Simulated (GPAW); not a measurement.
C:

```
C
1.0
     2.52210    0.00000    0.00000
    -1.26105    2.18420    0.00000
     0.00000    0.00000    8.23710
C
8
Direct
  0.66667 0.33333 0.84375
  0.33333 0.66667 0.34375
  0.66667 0.33333 0.65625
  0.33333 0.66667 0.15625
  0.00000 0.00000 0.90625
  0.00000 0.00000 0.40625
  0.00000 0.00000 0.59375
  0.00000 0.00000 0.09375
```

This is a hexagonal form of diamond, not graphite.

| Quantity | Value |
| --- | --- |
| Program | GPAW 26.7.0 |
| Task | relaxation of cell and atoms |
| Functional | BLYP |
| Dispersion | D4 |
| Potentials or basis | PAW data sets generated in the run's folder for this functional |
| Cutoff | 800 eV |
| Basis | pw |
| k mesh | 7 × 7 × 2 |
| Occupations | fermi-dirac, width 0.05 eV |
| Spin | no spin polarisation |

At the start: pressure 0.5 GPa; volume 5.67 Å³/atom.

Task: Where does the relaxation end?

Result: Over 7 steps the energy falls by 2.5 meV/atom and the volume is 5.68 Å³/atom (+0.1 %); space group P6_3/mmc (No. 194, to 0.05 Å).

Step by step:
```csv
step,energy change (eV),largest force (eV/Å),pressure (GPa),volume (Å³)
1,0.0000,0.3343,0.47,45.38
2,-0.0093,0.0931,0.39,45.38
3,-0.0122,0.0380,0.34,45.39
4,-0.0143,0.0867,0.27,45.39
5,-0.0180,0.1142,0.08,45.41
6,-0.0194,0.0636,-0.04,45.42
7,-0.0197,0.0131,-0.07,45.42
```

Final structure:
```
C
1.0
     2.51467    0.00000    0.00000
    -1.25733    2.17777    0.00000
     0.00000    0.00000    8.29461
C
8
Cartesian
  1.2573 0.7259 7.0050
  0.0000 1.4518 2.8577
  1.2573 0.7259 5.4370
  0.0000 1.4518 1.2896
  0.0000 0.0000 7.5236
  0.0000 0.0000 3.3763
  0.0000 0.0000 4.9183
  0.0000 0.0000 0.7710
```

Caveat: the k mesh is coarse; the real-space grid changes only in steps as the cell moves.

Run time: the BLYP+D4 cell relaxation behind this (8 atoms in its input) took 2.5 min (wall time) on one thread of Intel Xeon Platinum 8488C (Sapphire Rapids). The host was shared with other jobs, which can slow a run.
